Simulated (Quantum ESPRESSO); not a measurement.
# SiO2 (P3_221) in Quantum ESPRESSO: notebook

Aim: see how the results for SiO2 move with the level of theory and the settings. Levels: PBE, PBEsol, r2SCAN. Tasks: band structure.

All numbers are computed with Quantum ESPRESSO 7.5; they aren't measurements. Logs are shortened: lines on timing, memory, paths and dates and some standing lists are left out, and cuts for length are marked.

## Step 1: Starting point

It takes space group P3_221 (No. 154, trigonal). The conventional cell has a = 4.917 Å, b = 4.917 Å, c = 5.432 Å, α = 90.00°, β = 90.00°, γ = 120.00°. Si (site symmetry 2) is surrounded by 4 O at 1.61 to 1.62 Å. O (site symmetry 1) has 2 Si at 1.61 to 1.62 Å as nearest neighbours.

The cell comes from a database or a generator and needn't be the stable form of this composition.

## Step 2: Band structure, PBE

File pw.in:

```
&CONTROL
  calculation = 'scf'
  prefix = 'pwscf'
  outdir = './tmp'
  pseudo_dir = './pseudo'
  tprnfor = .true.
  tstress = .true.
  disk_io = 'low'
/
&SYSTEM
  ibrav = 0
  celldm(1) = 8
  nat = 9
  ntyp = 2
  ecutwfc = 55
  ecutrho = 440
  nbnd = 33
  occupations = 'smearing'
  smearing = 'fd'
  degauss = 0.00367493
/
&ELECTRONS
  conv_thr = 1.8d-09
  electron_maxstep = 120
  mixing_beta = 0.5
/
ATOMIC_SPECIES
Si    28.0850 Si.pbe-n-rrkjus_psl.1.0.0.UPF
O     15.9990 O.pbe-n-kjpaw_psl.0.1.UPF
CELL_PARAMETERS alat
  1.1613684664846   0.0000000000000   0.0000000000000
 -0.5806842332423   1.0057745951338   0.0000000000000
  0.0000000000000   0.0000000000000   1.2830355167864
ATOMIC_POSITIONS crystal
Si     0.4687982300    0.0000000000    0.6666666667
Si     0.5312017700    0.5312017700    0.0000000000
Si     0.0000000000    0.4687982300    0.3333333333
O      0.7314397900    0.1445383600    0.4521804000
O      0.8554616400    0.5869014300    0.1188470667
O      0.4130985700    0.2685602100    0.7855137333
O      0.2685602100    0.4130985700    0.2144862667
O      0.5869014300    0.8554616400    0.8811529333
O      0.1445383600    0.7314397900    0.5478196000
K_POINTS automatic
6 6 5 0 0 0
```

File bands.in:

```
&CONTROL
  calculation = 'bands'
  prefix = 'pwscf'
  outdir = './tmp'
  pseudo_dir = './pseudo'
  disk_io = 'low'
  verbosity = 'high'
/
&SYSTEM
  ibrav = 0
  celldm(1) = 8
  nat = 9
  ntyp = 2
  ecutwfc = 55
  ecutrho = 440
  nbnd = 33
  occupations = 'smearing'
  smearing = 'fd'
  degauss = 0.00367493
/
&ELECTRONS
  conv_thr = 1d-08
  electron_maxstep = 120
  mixing_beta = 0.5
  diago_full_acc = .true.
  startingwfc = 'random'
/
ATOMIC_SPECIES
Si    28.0850 Si.pbe-n-rrkjus_psl.1.0.0.UPF
O     15.9990 O.pbe-n-kjpaw_psl.0.1.UPF
CELL_PARAMETERS alat
  1.1613684664846   0.0000000000000   0.0000000000000
 -0.5806842332423   1.0057745951338   0.0000000000000
  0.0000000000000   0.0000000000000   1.2830355167864
ATOMIC_POSITIONS crystal
Si     0.4687982300    0.0000000000    0.6666666667
Si     0.5312017700    0.5312017700    0.0000000000
Si     0.0000000000    0.4687982300    0.3333333333
O      0.7314397900    0.1445383600    0.4521804000
O      0.8554616400    0.5869014300    0.1188470667
O      0.4130985700    0.2685602100    0.7855137333
O      0.2685602100    0.4130985700    0.2144862667
O      0.5869014300    0.8554616400    0.8811529333
O      0.1445383600    0.7314397900    0.5478196000
K_POINTS crystal
60
 0.0000000000  0.0000000000  0.0000000000 1
 0.0714285714  0.0000000000  0.0000000000 1
 0.1428571429  0.0000000000  0.0000000000 1
 0.2142857143  0.0000000000  0.0000000000 1
 0.2857142857  0.0000000000  0.0000000000 1
 0.3571428571  0.0000000000  0.0000000000 1
 0.4285714286  0.0000000000  0.0000000000 1
 0.5000000000  0.0000000000  0.0000000000 1
 0.4444444444  0.1111111111  0.0000000000 1
 0.3888888889  0.2222222222  0.0000000000 1
 0.3333333333  0.3333333333  0.0000000000 1
 0.2916666667  0.2916666667  0.0000000000 1
 0.2500000000  0.2500000000  0.0000000000 1
 0.2083333333  0.2083333333  0.0000000000 1
 0.1666666667  0.1666666667  0.0000000000 1
 0.1250000000  0.1250000000  0.0000000000 1
 0.0833333333  0.0833333333  0.0000000000 1
 0.0416666667  0.0416666667  0.0000000000 1
 0.0000000000  0.0000000000  0.0000000000 1
 0.0000000000  0.0000000000  0.1000000000 1
 0.0000000000  0.0000000000  0.2000000000 1
 0.0000000000  0.0000000000  0.3000000000 1
 0.0000000000  0.0000000000  0.4000000000 1
 0.0000000000  0.0000000000  0.5000000000 1
 0.0625000000  0.0000000000  0.5000000000 1
 0.1250000000  0.0000000000  0.5000000000 1
 0.1875000000  0.0000000000  0.5000000000 1
 0.2500000000  0.0000000000  0.5000000000 1
 0.3125000000  0.0000000000  0.5000000000 1
 0.3750000000  0.0000000000  0.5000000000 1
 0.4375000000  0.0000000000  0.5000000000 1
 0.5000000000  0.0000000000  0.5000000000 1
 0.4583333333  0.0833333333  0.5000000000 1
 0.4166666667  0.1666666667  0.5000000000 1
 0.3750000000  0.2500000000  0.5000000000 1
 0.3333333333  0.3333333333  0.5000000000 1
 0.3000000000  0.3000000000  0.5000000000 1
 0.2666666667  0.2666666667  0.5000000000 1
 0.2333333333  0.2333333333  0.5000000000 1
 0.2000000000  0.2000000000  0.5000000000 1
 0.1666666667  0.1666666667  0.5000000000 1
 0.1333333333  0.1333333333  0.5000000000 1
 0.1000000000  0.1000000000  0.5000000000 1
 0.0666666667  0.0666666667  0.5000000000 1
 0.0333333333  0.0333333333  0.5000000000 1
 0.0000000000  0.0000000000  0.5000000000 1
 0.5000000000  0.0000000000  0.5000000000 1
 0.5000000000  0.0000000000  0.4166666667 1
 0.5000000000  0.0000000000  0.3333333333 1
 0.5000000000  0.0000000000  0.2500000000 1
 0.5000000000  0.0000000000  0.1666666667 1
 0.5000000000  0.0000000000  0.0833333333 1
 0.5000000000  0.0000000000  0.0000000000 1
 0.3333333333  0.3333333333  0.0000000000 1
 0.3333333333  0.3333333333  0.0833333333 1
 0.3333333333  0.3333333333  0.1666666667 1
 0.3333333333  0.3333333333  0.2500000000 1
 0.3333333333  0.3333333333  0.3333333333 1
 0.3333333333  0.3333333333  0.4166666667 1
 0.3333333333  0.3333333333  0.5000000000 1
```

Potentials or basis: SSSP 1.3 efficiency PBE.

On the command line:

```
> OMP_NUM_THREADS=1 mpirun -n 2 pw.x -nk 2 -in pw.in > pw.out
> OMP_NUM_THREADS=1 mpirun -n 2 pw.x -nk 2 -in bands.in > bands.out
```

pw.out:

```text
This program is part of the open-source Quantum ESPRESSO suite
     for quantum simulation of materials; please cite
         "P. Giannozzi et al., J. Phys.:Condens. Matter 21 395502 (2009);
         "P. Giannozzi et al., J. Phys.:Condens. Matter 29 465901 (2017);
         "P. Giannozzi et al., J. Chem. Phys. 152 154105 (2020);
     in publications or presentations arising from this work. More details at

     file O.pbe-n-kjpaw_psl.0.1.UPF: wavefunction(s)  2P renormalized
     Message from routine setup:
     using ibrav=0 with symmetry is DISCOURAGED, use correct ibrav instead
[... 6 lines left out ...]
     --------------------
     sticks:   dense  smooth     PW     G-vecs:    dense   smooth      PW
     Sum        2611    1285    379               119451    42085    6487

     Using Slab Decomposition

     bravais-lattice index     =            0
     lattice parameter (alat)  =       8.0000  a.u.
     unit-cell volume          =     767.3250 (a.u.)^3
     number of atoms/cell      =            9
     number of atomic types    =            2
     number of electrons       =        48.00
     number of Kohn-Sham states=           33
     kinetic-energy cutoff     =      55.0000  Ry
     charge density cutoff     =     440.0000  Ry
     scf convergence threshold =      1.8E-09
     mixing beta               =       0.5000
     number of iterations used =            8  plain     mixing
     Exchange-correlation= SLA  PW   PBX  PBC
                           (   1   4   3   4   0   0   0)

     celldm(1)=   8.000000  celldm(2)=   0.000000  celldm(3)=   0.000000
     celldm(4)=   0.000000  celldm(5)=   0.000000  celldm(6)=   0.000000

     crystal axes: (cart. coord. in units of alat)
               a(1) = (   1.161368   0.000000   0.000000 )
               a(2) = (  -0.580684   1.005775   0.000000 )
               a(3) = (   0.000000   0.000000   1.283036 )

     reciprocal axes: (cart. coord. in units 2 pi/alat)
               b(1) = (  0.861053  0.497129 -0.000000 )
               b(2) = (  0.000000  0.994259  0.000000 )
               b(3) = (  0.000000 -0.000000  0.779402 )

     PseudoPot. # 1 for Si read from file:
     Si.pbe-n-rrkjus_psl.1.0.0.UPF
     Pseudo is Ultrasoft + core correction, Zval =  4.0
     Generated using "atomic" code by A. Dal Corso  v.5.1
     Using radial grid of 1141 points,  6 beta functions with:
                l(1) =   0
                l(2) =   0
                l(3) =   1
                l(4) =   1
                l(5) =   2
                l(6) =   2
     Q(r) pseudized with 0 coefficients

     PseudoPot. # 2 for O  read from file:
     O.pbe-n-kjpaw_psl.0.1.UPF
     Pseudo is Projector augmented-wave + core cor, Zval =  6.0
     Generated using "atomic" code by A. Dal Corso  v.5.0.99 svn rev. 10869
     Shape of augmentation charge: BESSEL
     Using radial grid of 1095 points,  4 beta functions with:
                l(1) =   0
                l(2) =   0
                l(3) =   1
[... 19 lines left out ...]
         8        O      tau(   8) = (   0.1848557   0.8604016   1.1305505  )
         9        O      tau(   9) = (  -0.2568733   0.7356636   0.7028720  )

     number of k points=    27  Fermi-Dirac smearing, width (Ry)=  0.0037
                       cart. coord. in units 2pi/alat
        k(    1) = (   0.0000000   0.0000000   0.0000000), wk =   0.0111111
        k(    2) = (   0.0000000   0.0000000   0.1558803), wk =   0.0222222
        k(    3) = (   0.0000000   0.0000000   0.3117607), wk =   0.0222222
        k(    4) = (   0.0000000   0.1657098   0.0000000), wk =   0.0666667
        k(    5) = (   0.0000000   0.1657098   0.1558803), wk =   0.0666667
        k(    6) = (   0.0000000   0.1657098   0.3117607), wk =   0.0666667
[... 19 lines left out ...]
        k(   26) = (  -0.1435089   0.4142744  -0.1558803), wk =   0.1333333
        k(   27) = (  -0.1435089   0.4142744  -0.3117607), wk =   0.1333333

     Dense  grid:   119451 G-vectors     FFT dimensions: (  64,  64,  72)

     Smooth grid:    42085 G-vectors     FFT dimensions: (  45,  45,  54)

     Initial potential from superposition of free atoms

     starting charge      47.9983, renormalised to      48.0000
     Starting wfcs are   36 randomized atomic wfcs
     Checking if some PAW data can be deallocated...

     Self-consistent Calculation

     iteration #  1     ecut=    55.00 Ry     beta= 0.50
     Davidson diagonalization with overlap
     ethr =  1.00E-02,  avg # of iterations =  3.3

     total energy              =    -284.50210089 Ry
     estimated scf accuracy    <       2.28745713 Ry
[... 64 lines left out ...]
     iteration # 11     ecut=    55.00 Ry     beta= 0.50
     Davidson diagonalization with overlap
     ethr =  1.56E-11,  avg # of iterations =  2.9

     End of self-consistent calculation

          k = 0.0000 0.0000 0.0000 (  5257 PWs)   bands (ev):

   -16.9024 -15.3942 -15.3942 -14.7429 -14.7181 -14.7181  -5.7209  -5.7209
    -2.9094  -2.8816  -2.6995  -2.6995  -0.4270  -0.4270  -0.1852   0.0508
     1.0198   1.0198   1.0470   1.4911   1.4911   1.8155   2.1887   2.1887
     8.4488  11.7755  11.7755  12.2184  12.2184  13.4321  14.1032  14.6923
    15.0912
[... 187 lines left out ...]
   -16.4119 -16.0781 -15.2056 -14.8142 -14.7679 -14.7312  -6.0774  -4.4863
    -3.7869  -2.8505  -2.6027  -2.3649  -0.6728  -0.4973   0.0633   0.2467
     0.4979   0.9381   1.0663   1.2795   1.5258   1.8600   2.0734   2.2949
    10.8148  11.3817  11.9514  12.1605  12.8758  13.0485  13.2266  13.9482
    14.2135

          k =-0.1435 0.4143-0.1559 (  5294 PWs)   bands (ev):

   -16.3956 -15.9304 -15.3796 -14.8128 -14.7896 -14.7427  -5.8277  -4.7343
    -3.7306  -2.8709  -2.6257  -2.2202  -0.6640  -0.3914  -0.1549   0.2974
     0.5292   0.7258   1.0056   1.2733   1.5410   1.7800   2.1420   2.3724
    10.7801  11.7581  11.9312  12.5451  12.7562  13.0291  13.3741  14.0042
    14.1961

          k =-0.1435 0.4143-0.3118 (  5291 PWs)   bands (ev):

   -16.3494 -15.9392 -15.4204 -14.8267 -14.7791 -14.7513  -5.7205  -4.7091
    -3.9255  -2.7709  -2.5064  -2.4302  -0.7213  -0.5250  -0.0307   0.3223
     0.5615   0.7813   1.2662   1.3726   1.5905   1.7764   1.9603   2.2032
    11.2051  11.7398  12.0616  12.4783  12.7837  12.9945  13.0935  13.7085
    14.0405

     the Fermi energy is     7.3428 ev

!    total energy              =    -285.22469115 Ry
     estimated scf accuracy    <          2.2E-10 Ry
     smearing contrib. (-TS)   =      -0.00000000 Ry
     internal energy E=F+TS    =    -285.22469115 Ry

     The total energy is F=E-TS. E is the sum of the following terms:
     one-electron contribution =    -102.45816911 Ry
     hartree contribution      =      77.59281901 Ry
     xc contribution           =     -64.46089507 Ry
     ewald contribution        =    -138.91957861 Ry
     one-center paw contrib.   =     -56.97886736 Ry

     convergence has been achieved in  11 iterations

     Forces acting on atoms (cartesian axes, Ry/au):

     atom    1 type  1   force =     0.00179974   -0.00000000    0.00000000
     atom    2 type  1   force =    -0.00089987   -0.00155862    0.00000000
     atom    3 type  1   force =    -0.00089987    0.00155862    0.00000000
     atom    4 type  2   force =     0.00555861   -0.00895181   -0.00613077
     atom    5 type  2   force =     0.00497319    0.00928981   -0.00613077
     atom    6 type  2   force =    -0.01053180   -0.00033800   -0.00613077
     atom    7 type  2   force =     0.00497319   -0.00928981    0.00613077
     atom    8 type  2   force =     0.00555861    0.00895181    0.00613077
     atom    9 type  2   force =    -0.01053180    0.00033800    0.00613077

     Total force =     0.030024     Total SCF correction =     0.000022

     Computing stress (Cartesian axis) and pressure

          total   stress  (Ry/bohr**3)                   (kbar)     P=       60.05
   0.00041207  -0.00000000   0.00000000           60.62       -0.00        0.00
  -0.00000000   0.00041207   0.00000000           -0.00       60.62        0.00
   0.00000000   0.00000000   0.00040054            0.00        0.00       58.92

=------------------------------------------------------------------------------=
   JOB DONE.
=------------------------------------------------------------------------------=
```

Wall time 85 s (2 MPI ranks of AMD EPYC 9R45 (Zen 5), shared host); peak memory 0.64 GiB.

Results:

- Free energy: -3880.6796 eV
- Pressure: 6.0 GPa
- Largest force: 0.313 eV/Å
- Band gap on the k mesh: 5.95 eV, indirect (least direct gap 6.26 eV)
- Band gap along the path: 5.95 eV, indirect (least direct gap 6.26 eV)

Forces on the atoms (eV/Å):
```
Si   0.046  0.000  0.000
Si  -0.023 -0.040  0.000
Si  -0.023  0.040  0.000
O    0.143 -0.230 -0.158
O    0.128  0.239 -0.158
O   -0.271 -0.009 -0.158
O    0.128 -0.239  0.158
O    0.143  0.230  0.158
O   -0.271  0.009  0.158
```

Stress tensor (GPa, compression positive):
```
6.06 0.00 0.00
0.00 6.06 0.00
0.00 0.00 5.89
```

Levels at the corners of the path, in eV from the valence-band top:
| point | band 21 | band 22 | band 23 | band 24 | band 25 | band 26 | band 27 | band 28 |
| --- | --- | --- | --- | --- | --- | --- | --- | --- |
| Γ | -1.00 | -0.68 | -0.31 | -0.31 | 5.95 | 9.28 | 9.28 | 9.72 |
| M | -1.02 | -0.77 | -0.27 | -0.03 | 8.22 | 8.96 | 9.65 | 9.69 |
| K | -1.21 | -0.43 | -0.43 | 0.00 | 8.88 | 8.88 | 9.37 | 10.36 |
| Γ | -1.00 | -0.68 | -0.31 | -0.31 | 5.95 | 9.28 | 9.28 | 9.72 |
| A | -1.19 | -0.21 | -0.21 | -0.09 | 7.90 | 7.90 | 9.04 | 9.68 |
| L | -0.88 | -0.84 | -0.59 | -0.18 | 8.84 | 9.33 | 9.65 | 9.81 |
| H | -0.93 | -0.76 | -0.57 | -0.57 | 8.92 | 9.75 | 9.75 | 10.06 |
| A | -1.19 | -0.21 | -0.21 | -0.09 | 7.90 | 7.90 | 9.04 | 9.68 |
| L | -0.88 | -0.84 | -0.59 | -0.18 | 8.84 | 9.33 | 9.65 | 9.81 |
| M | -1.02 | -0.77 | -0.27 | -0.03 | 8.22 | 8.96 | 9.65 | 9.69 |
| K | -1.21 | -0.43 | -0.43 | 0.00 | 8.88 | 8.88 | 9.37 | 10.36 |
| H | -0.93 | -0.76 | -0.57 | -0.57 | 8.92 | 9.75 | 9.75 | 10.06 |

(Part 1 of 2 ends here.)
